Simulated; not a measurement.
Wanted: the native input for a run.

```yaml
Task: single point
Functional: PBE
Potentials_or_basis: built-in PAW
Cutoff: "420 eV (not typed: the program's choice for these potentials)"
k_mesh: 9 × 9 × 9
Occupations: fermi-dirac, width 0.05 eV
Spin: no spin polarisation
```

Crystal: InPd3.

```
In Pd
1.0
    -2.06615    2.06615    3.75950
     2.06615   -2.06615    3.75950
     2.06615    2.06615   -3.75950
In Pd
1 3
Direct
  0.00034 0.00772 0.99927
  0.49176 0.48484 0.97745
  0.24035 0.74482 0.49150
  0.74755 0.25584 0.49040
```

The cell comes from a database or a generator and needn't be the stable form of this composition.

The cell isn't the ideal one: atoms moved at random, drawn with an rms of 0.05 Å.

These files were run (other wordings do the same):

input.yaml

```yaml
crystal:
  lattice:
    - [-2.0661539724, 2.0661539724, 3.7594988238]
    - [2.0661539724, -2.0661539724, 3.7594988238]
    - [2.0661539724, 2.0661539724, -3.7594988238]
  atoms:
    - { symbol: In, position: [0.000338, 0.007717, -0.000732] }
    - { symbol: Pd, position: [0.491756, 0.484844, -0.022546] }
    - { symbol: Pd, position: [0.240354, 0.744817, 0.491504] }
    - { symbol: Pd, position: [0.747555, 0.25584, 0.490402] }
hamiltonian:
  xc: pbe
  pseudopotentials: { kind: paw }
kpoints:
  mp_grid: { grid: [9, 9, 9] }
scf:
  occupations: { method: fermi_dirac, width: 0.05 }
output:
  forces: true
  stress: true
  eigenvalues: true
```

Potentials or basis: built-in PAW.

The run is started by

```bash
$ dft run input.yaml --threads 2 --pin off --max-ram 5120MiB --backend cpu --events-out ev --progress --plain --runs-dir out
```

It gave:

```yaml
Pressure: 4.3 GPa
Largest_force: 0.419 eV/Å
Band_gap_on_the_k_mesh: none (metal or under the smearing width)
```

Run time: 31 s on 2 threads of Arm Neoverse V2 (shared host), peak memory 0.84 GiB.
